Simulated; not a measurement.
**Substitutions in Ti**

Theory: DFT r2SCAN, scalar-relativistic, plane waves, PAW. Settings: 500 eV cutoff, 18×18×18 k-mesh, Gaussian smearing of 0.10 eV, no spin polarisation.

The relaxed crystal:

```cif
data_structure
_symmetry_space_group_name_H-M 'Fm-3m'
_symmetry_Int_Tables_number 225
_cell_length_a 4.1103
_cell_length_b 4.1103
_cell_length_c 4.1103
_cell_angle_alpha 90.000
_cell_angle_beta 90.000
_cell_angle_gamma 90.000
_cell_volume 69.44
loop_
_atom_site_label
_atom_site_type_symbol
_atom_site_symmetry_multiplicity
_atom_site_Wyckoff_symbol
_atom_site_fract_x
_atom_site_fract_y
_atom_site_fract_z
_atom_site_occupancy
Ti1 Ti 4 a 0.00000 0.00000 0.00000 1
```

Each substitution replaces an element on all its sites; cell and atoms are then relaxed within the symmetry of the start. The crystals needn't be the stable forms of their compositions. Mesh and smearing follow each crystal's size and gap, and all runs are without spin polarisation.

Energies of formation count from the elements' standard states in the same functional (gases as molecules, bromine and mercury as crystals, carbon as graphite, phosphorus as black phosphorus), at zero temperature and without zero-point motion.

Spin-orbit coupling is left out, which matters for the bands and energies of heavy elements.

Task: Rank these by volume per atom, smallest first.
A. Ge (Ti→Ge)
B. Ti (the start)
C. Pb (Ti→Pb)
D. Hf (Ti→Hf)
E. Zr (Ti→Zr)
F. Ir (Ti→Ir)
G. Si (Ti→Si)

Result: G (13.86 Å³), F (14.21 Å³), B (17.36 Å³), A (19.01 Å³), D (22.47 Å³), E (23.33 Å³), C (31.17 Å³).

Task: Rank them by formation energy in this structure, most negative first. Some lie within 10 meV/atom of each other, which is a tie at this accuracy.
A. Ge (Ti→Ge)
B. Ir (Ti→Ir)
C. Zr (Ti→Zr)
D. Si (Ti→Si)
E. Hf (Ti→Hf)
F. Ti (the start)
G. Pb (Ti→Pb)

Result: G (-0.005 eV/atom), B (0.002 eV/atom), C (0.058 eV/atom), F (0.071 eV/atom), E (0.086 eV/atom), A (0.582 eV/atom), D (0.735 eV/atom).

Cost: 14 of the runs behind this needed 3 to 43 s of wall time each (median 16 s), on 1 to 4 threads of various AMD EPYC, Arm Neoverse and Intel Xeon processors (where recorded). Some hosts were shared with other jobs. The program was a development build.
